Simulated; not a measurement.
# TiFe: do energies and stresses tell the same story?

Level of theory: DFT PBE, scalar-relativistic, plane waves, PAW.

Settings: cutoff 420 eV, Γ-centred mesh 14×14×14 on the computed 2-atom cell, Gaussian smearing of 0.10 eV; no spin polarisation.

Relaxed cell: Pm-3m, a = 2.954 Å, b = 2.954 Å, c = 2.954 Å, α = 90.00°, β = 90.00°, γ = 90.00°, 2 atoms in the primitive cell. Whether it is the stable form of this composition wasn't checked.

Energies at zero smearing and pressures from the stress tensor, at volumes with shape and atoms relaxed:
```csv
V (Å³/atom),E − E(first) (meV/atom),P (GPa)
11.346,0.00,31.79
11.733,-64.57,21.95
12.119,-107.17,13.50
12.506,-130.84,6.24
12.893,-138.22,0.00
13.280,-131.61,-5.36
13.667,-113.01,-9.95
14.182,-72.47,-15.06
```

Question: Check P = −dE/dV between neighbouring volumes, and get the bulk modulus from the pressures alone.

Answer: With 1 eV/Å³ = 160.2 GPa:
```
middle V (Å³/atom)  −ΔE/ΔV (GPa) mean P (GPa)
            11.539        26.747        26.871
            11.926        17.645        17.726
            12.313         9.805         9.869
            12.700         3.058         3.118
            13.086        -2.739        -2.679
            13.473        -7.705        -7.653
            13.924       -12.593       -12.507
```

The two differ by 0.12 GPa at most. The mean of two end pressures misses the average over a step by about ΔV² P″/12, up to 0.12 GPa here; with that taken off 0.03 GPa remains. The stress is the derivative of the free energy, not of the energy at zero smearing, and with free energies 0.01 GPa remains. Around V = 12.893 Å³/atom, the two neighbours give B = −V ΔP/ΔV = 12.893 × 11.59 / 0.774 = 193.2 GPa, against B0 = 192.3 GPa from the Birch–Murnaghan fit of the energies.

A ferromagnetic start lost its moments in a first run, so spin was left out; other magnetic orders weren't tried.

Wall-clock times with 2 atoms in the input, where recorded: PBE single point (8 runs), 2.2 to 18 s each on one thread; PBE cell relaxation, 20 s on 2 threads. They ran on Arm Neoverse V2. Launch command of the longest: `dft run input.yaml --threads 2 --pin off --max-ram 5120MiB --backend cpu --events-out ev --progress --plain --runs-dir out`. The times give a sense of scale, and aren't a controlled comparison. The hosts were shared, so the times are rough. The program was a development build.
